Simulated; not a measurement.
## What DFT gives for WO$_{3}$

```
W O
1.0
     3.63140    6.28978    0.00000
    -3.63140    6.28978    0.00000
     0.00000    0.00000    3.88020
W O
3 9
Cartesian
  0.0000 6.2898 0.0000
  1.8157 3.1449 0.0000
  -1.8157 3.1449 0.0000
  0.0000 6.2898 1.9401
  1.8157 3.1449 1.9401
  -1.8157 3.1449 1.9401
  0.0000 2.6669 0.0000
  1.3218 7.6232 0.0000
  1.3218 4.9563 0.0000
  0.0000 9.9127 0.0000
  -1.3218 4.9563 0.0000
  -1.3218 7.6232 0.0000
```

Level: PBE, no spin polarisation; 420 eV; 4×4×7 Γ-centred mesh; fermi-dirac occupations (width 0.1 eV); the program, fixed geometry.

(1) Is the cell too large or too small?

(2) Which atom feels the largest force, and which way?

(3) What is the formation energy?

(4) Metal or insulator? Give the gap.

(5) Give the Bader charges.

Origin: a database entry at a rescaled volume. Caveats: the exchange-correlation potential is rough where the density is thin; no spin-orbit coupling, which can shift this gap by tenths of an eV.

Answers

(1) The pressure is 6.7 GPa (compression positive), so with the atoms held at these fractions the cell would first expand. The principal stresses -6.1, 13.0, 13.0 GPa differ, so its shape would change too.

(2) The largest is on O8 (and as large on other atoms): 0.23 eV/Å, components (0.20, -0.12, 0.00). It makes 105° with the line to a nearest neighbour, W1 at 1.88 Å.

(3) -2.10 eV an atom against the elements' usual phases (free molecules for gases, crystals otherwise, with no correction for O₂ or N₂), so it is bound against them; other compounds may still compete. Relaxing would lower it.

(4) The gap is 0.66 eV, indirect (the least direct gap found is 1.55 eV).

(5) Bader charges in e: W +3.11, O -1.04. In the mean W gives up most and O takes most.

The run behind this (12 atoms in its input) took 82 s on one thread (processor not recorded). The program was a development build.
